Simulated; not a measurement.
A plane-wave DFT run (scalar-relativistic PAW potentials unless the input names others): input and command.

```yaml
crystal:
  lattice:
    - [6.364064607, 0.0, 0.0]
    - [0.0, 6.364064607, 0.0]
    - [0.0, 0.0, 6.364064607]
  atoms:
    - { symbol: Zn, position: [0.5, 0.5, 0.0] }
    - { symbol: Zn, position: [0.5, 0.0, 0.5] }
    - { symbol: Zn, position: [0.0, 0.5, 0.5] }
    - { symbol: Zn, position: [0.0, 0.0, 0.0] }
    - { symbol: Se, position: [0.1086249941, 0.8913750059, 0.3913750059] }
    - { symbol: Se, position: [0.8913750059, 0.3913750059, 0.1086249941] }
    - { symbol: Se, position: [0.3913750059, 0.1086249941, 0.8913750059] }
    - { symbol: Se, position: [0.6086249941, 0.6086249941, 0.6086249941] }
    - { symbol: Se, position: [0.8913750059, 0.1086249941, 0.6086249941] }
    - { symbol: Se, position: [0.1086249941, 0.6086249941, 0.8913750059] }
    - { symbol: Se, position: [0.6086249941, 0.8913750059, 0.1086249941] }
    - { symbol: Se, position: [0.3913750059, 0.3913750059, 0.3913750059] }
basis:
  ecutwfc: 420
kpoints:
  mp_grid: { grid: [4, 4, 4], kspacing: 0.3 }
hamiltonian:
  xc: pbe
scf:
  occupations: { method: gaussian, width: 0.02 }
  max_iter: 50
output:
  forces: true
  eigenvalues: true
  stress: true
```

```bash
dft run input.yaml --threads 1 --pin off --max-ram 2560MiB --backend cpu --events-out ev --progress --plain --runs-dir out
```

Question: What will the program do with this input?

Answer: The program refuses it, because of a mesh typed together with a spacing (kpoints.mp_grid.kspacing: not typed → 0.3). Without that key it is accepted.

Abridged log:
```
Error: invalid value for `kpoints.mp_grid.kspacing`: mutually exclusive with `grid` — set one or the other
```